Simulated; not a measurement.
## Run record: phonons of MoS2 (P6_3/mmc)

Level of theory: r²SCAN, all-electron LAPW, scalar-relativistic.

Cell and atoms were relaxed beforehand by PAW with this functional.

Command:

```sh
dft run input.yaml --threads 2 --pin off --max-ram 6144MiB --backend cpu --events-out ev --progress --plain --runs-dir out
```

Input file:

```yaml
crystal:
  lattice:
    - [3.18443393418, 0.0, 0.0]
    - [-1.59221696709, 2.75780068368, 0.0]
    - [0.0, 0.0, 12.97375339857]
  atoms:
    - { symbol: Mo, position: [0.333333333333, 0.666666666667, 0.25] }
    - { symbol: Mo, position: [0.666666666667, 0.333333333333, 0.75] }
    - { symbol: S, position: [0.333333333333, 0.666666666667, 0.630323062746] }
    - { symbol: S, position: [0.666666666667, 0.333333333333, 0.130323062746] }
    - { symbol: S, position: [0.333333333333, 0.666666666667, 0.869676937254] }
    - { symbol: S, position: [0.666666666667, 0.333333333333, 0.369676937254] }
kpoints:
  mp_grid: { grid: [6, 6, 2] }
scf:
  occupations: { method: fixed }
hamiltonian:
  xc: r2scan
  pseudopotentials: { kind: all_electron, lapw: { basis_error: 0.0005 } }
phonons:
  supercell: [1, 1, 1]
```

The program printed:

```
Warning: RAYON_NUM_THREADS=2 ignored (pool sized by the plan → 2); use --threads N
LAPW: plane waves up to 8.921 Å⁻¹, error target 5.0e-4 eV per atom; small_component_spin mean_spin; S in spheres of 1.045 Å, 14 of its electrons in bands, Dirac shells []; Mo in spheres of 1.290 Å, 32 of its electrons in bands, ...
Engine: dft, aarch64-unknown-linux-gnu
Pseudopotentials: kind: all_electron
Pseudopotential: Mo, LAPW, valence charge 32, lapw/all_electron/scalar/gaussian/Mo, Koelling and Harmon's equation, gaussian nucleus
Pseudopotential: S, LAPW, valence charge 14, lapw/all_electron/scalar/gaussian/S, Koelling and Harmon's equation, gaussian nucleus
Functional definition: r2SCAN
  parameter k0 = 0.174
  parameter k1 = 0.065
  parameter a1 = 4.9479
  exchange = r2scan_x(k0 = k0, k1 = k1, a1 = a1)
  correlation = r2scan_c
davidson cushion auto → on  (no smearing: the cushion is to keep the highest requested band from converging to the state above it; pin scf.eigensolver.cushion to override)
Crystal: 6 atoms, lattice volume = 113.936 Å³
Basis set: ecut = 303.2085873855372 eV, 1375 PW (Γ), exchange–correlation at level 3
Bands: 72, of which v1, the nominal top of the filled ones, is band 60 counted from 1 (59 counted from 0)
Symmetry: 24 space group operations
k-points: 14 of 72
Non-local potential: Mo, projectors of the file, none
Non-local potential: S, projectors of the file, none
Initial density: superposition of atomic densities (chi_scale 0.1, normalization cell, long waves kept (reshape's long-wave potential 0.21 eV rms))
Initial wavefunctions: plane waves of lowest kinetic energy (no species holds an atomic orbital)
Functional: x = r2scan, c = r2scan; τ floored in thin density (d = 2e-4 eV/Å³)
iter 1 solved again at ethr=6.39e-3 eV; its pass at ethr=1.00e-1 eV (dr2=7.67e0 eV) is discarded
SCF iter   1: F=—  HF=-263863.655410 eV  |F-HF|=—  |Δ(HF+E_count)|=         —  Δρ=6.72e-2  dr2=7.67e0  dr2_τ=4.78e0  ethr=6.39e-3  ⟨swp⟩=2.0  Hψ=6543  notcnv=0
[... 63 lines left out ...]
SCF iter   7: F=—  HF=-263861.103776 eV  |F-HF|=—  |Δ(HF+E_count)|=   9.20e-8  Δρ=4.25e-6  dr2=7.62e-8  dr2_τ=2.90e-8  ethr=3.79e-10  ⟨swp⟩=3.3  Hψ=6277  notcnv=0
SCF iter   8: F=—  HF=-263861.103776 eV  |F-HF|=—  |Δ(HF+E_count)|=   2.62e-9  Δρ=3.83e-6  dr2=4.53e-8  dr2_τ=6.40e-8  ethr=6.35e-11  ⟨swp⟩=3.3  Hψ=6277  notcnv=0
iter 9 solved again at ethr=2.63e-12 eV; its pass at ethr=3.78e-11 eV (dr2=3.16e-9 eV) is discarded
SCF iter   9: F=—  HF=-263861.103776 eV  |F-HF|=—  |Δ(HF+E_count)|=   9.49e-9  Δρ=1.35e-6  dr2=3.16e-9  dr2_τ=1.99e-9  ethr=1.66e-11 (applied; sched 2.63e-12)  ⟨swp⟩=2.0  Hψ=9827  notcnv=0
SCF iter  10: F=-263861.103776 eV  HF=-263861.103776 eV  |F-HF|=1.16e-10  |Δ(HF+E_count)|=   1.46e-9  Δρ=5.86e-7  dr2=5.17e-10  dr2_τ=1.13e-10  ethr=2.27e-11 (applied; sched 2.63e-12)  ⟨swp⟩=2.1  Hψ=5594  notcnv=0
SCF 5 converged in 10 iterations: F = -263861.103776 eV  dr2 = 5.17e-10
SCF converged after 2 iterations
Free energy (F): -263861.104375 eV
Harris-Foulkes:  -263861.104375 eV  (|F-HF|=1.16e-10)
Internal energy: -263861.104375 eV  (E = F + TS)
E sigma→0 (E₀):  -263861.104375 eV
Fermi energy:    10.924612 eV
--- Per-component energies (eV) ---
  E_band       = -15893.194489
  E_kinetic    = 272037.177193
  E_xc         = -9587.258864
  E_electrostatic = -526311.022703  (all electrons and nuclei)
  E_smearing   = -0.000000  (= −TS)
  E_closure    = 0.000000  (closes the sum)
  Σ components = -263861.104375   (vs F -263861.104375, Δ=0.00e0)
  Basis errors (estimates in eV, not in F): energy 4.4e-4 per atom: plane waves 4.2e-4 (3.5e-4 summed), levels above the bands 0.0e0, relativity 1.4e-7, radial functions 2.4e-5, core shells 1.2e-11; eigenvalues (radial functions ...
--- Forces (eV/Å), atoms counted from 1 ---
  atom   1  Mo     0.00000000     0.00000000    -0.00000000
  atom   2  Mo    -0.00000000    -0.00000000     0.00000000
  atom   3  S     -0.00000000     0.00000000    -0.00360105
  atom   4  S      0.00000000    -0.00000000    -0.00360105
  atom   5  S     -0.00000000     0.00000000     0.00360105
  atom   6  S      0.00000000    -0.00000000     0.00360105
  max |Σ_I F_I| component: 1.16e-18 eV/Å
--- Phonons: 3 displaced members + reference (amplitude 0.01 Å, Σ member SCF iterations 30) ---
  symmetry images taken by strict's conditions (phonons.symmetry_images: auto; settled by no image being taken that strict refuses)
  ASR residual: 1.637e-3 → 0.000e0 eV/Å²; symmetrization residual: 9.058e-4 eV/Å²
  largest component of a force at the reference: 3.6e-3 eV/Å
  ASR residual per site (eV/Å²): 1.64e-3 1.64e-3 4.95e-4 4.95e-4 4.95e-4 4.95e-4
  Γ frequencies (cm⁻¹): 0.00 0.00 0.00 21.07 21.07 34.02 283.11 283.11 284.25 284.25 381.74 381.74 381.89 381.89 409.43 411.64 468.29 470.12
  density of states and harmonic sums: on the 22×22×5 q-mesh, interpolated from the force constants of a 1×1×1 supercell (no non-analytic term)
  largest difference from the sums on the solved wave vectors: F 1.27e-1 eV, S 3.42e-4 and C_V 2.58e-4 eV/K
```

The calculation finished and met its thresholds.

**Zone-centre phonons**

Harmonic phonons of a crystal by Kohn-Sham DFT at the given cell, standard atomic masses, acoustic sum rule imposed; negative wavenumbers are unstable modes; optical zone-centre levels upwards with Mulliken labels, activity, and the element with most of the kinetic energy.

- Point group: 6/mmm

| number | phonon wavenumber (cm⁻¹) | label | infrared | raman | lead element |
| --- | --- | --- | --- | --- | --- |
| 1 | 21.1 | E2g | no | yes | Mo |
| 2 | 34 | B1g | no | no | Mo |
| 3 | 283.1 | E2u | no | no | S |
| 4 | 284.2 | E1g | no | yes | S |
| 5 | 381.7 | E1u | yes | no | S |
| 6 | 381.9 | E2g | no | yes | S |
| 7 | 409.4 | B2u | no | no | S |
| 8 | 411.6 | A1g | no | yes | S |
| 9 | 468.3 | A2u | yes | no | S |
| 10 | 470.1 | B1g | no | no | S |

Keep in mind: no dispersion correction, so the spacing and stiffness between layers or molecules are poor; zone-boundary modes aren't tested; no LO-TO term at the zone centre.

Time and hardware: 4.4 min on 2 threads of Arm Neoverse V2, with other jobs on the host, peak memory 1 GiB.
